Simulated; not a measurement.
## One structure type, several compounds

All numbers below come from an electronic-structure code, DFT, PBEsol, all-electron LAPW, scalar-relativistic.

All compounds have space group Pm-3m with 2 atoms in the primitive cell. V0, B0 and B0′ come from third-order Birch–Murnaghan fits to pressures at five volumes, with shape and internal coordinates held; prototypes and MP cells needn't be known phases. No run is spin-polarised.

No spin–orbit coupling, which matters for the heavy atoms here.

CsCl: Cs 1a (0.000 0.000 0.000), Cl 1b (0.500 0.500 0.500); COD 9008789, reported; 6×6×6 mesh, smearing 0.03 eV; no spin
HfRu: Hf 1a (0.000 0.000 0.000), Ru 1b (0.500 0.500 0.500); COD 1523508, reported; 11×11×11 mesh, smearing 0.08 eV; no spin
ZnCu: Zn 1b (0.500 0.500 0.500), Cu 1a (0.000 0.000 0.000); COD 9008814, reported; 14×14×14 mesh, smearing 0.05 eV; no spin
TiOs: Ti 1b (0.500 0.500 0.500), Os 1a (0.000 0.000 0.000); COD 1537945, reported; 13×13×13 mesh, smearing 0.03 eV; no spin
HfOs: Hf 1a (0.000 0.000 0.000), Os 1b (0.500 0.500 0.500); COD 1523505, reported; 10×10×10 mesh, smearing 0.05 eV; no spin
SrHg: Sr 1b (0.500 0.500 0.500), Hg 1a (0.000 0.000 0.000); COD 1523313, reported; 8×8×8 mesh, smearing 0.08 eV; no spin

(1) Order the compounds by bulk modulus, lowest first.
A. TiOs
B. SrHg
C. HfOs
D. HfRu
E. ZnCu
F. CsCl

## Answers

(1) F (18 GPa), B (34 GPa), E (138 GPa), D (212 GPa), C (237 GPa), A (267 GPa).

Run times: 53 timed runs behind this (inputs of 2 atoms) took 5.4 to 43 s of wall time each (median 22 s), on one thread of various AMD EPYC, Arm Neoverse and Intel Xeon processors. Launch command: `dft run input.yaml --threads 1 --pin off --max-ram 3072MiB --backend cpu --events-out ev --progress --plain --runs-dir out`. The hosts were shared, so the times are rough. The program was a development build.
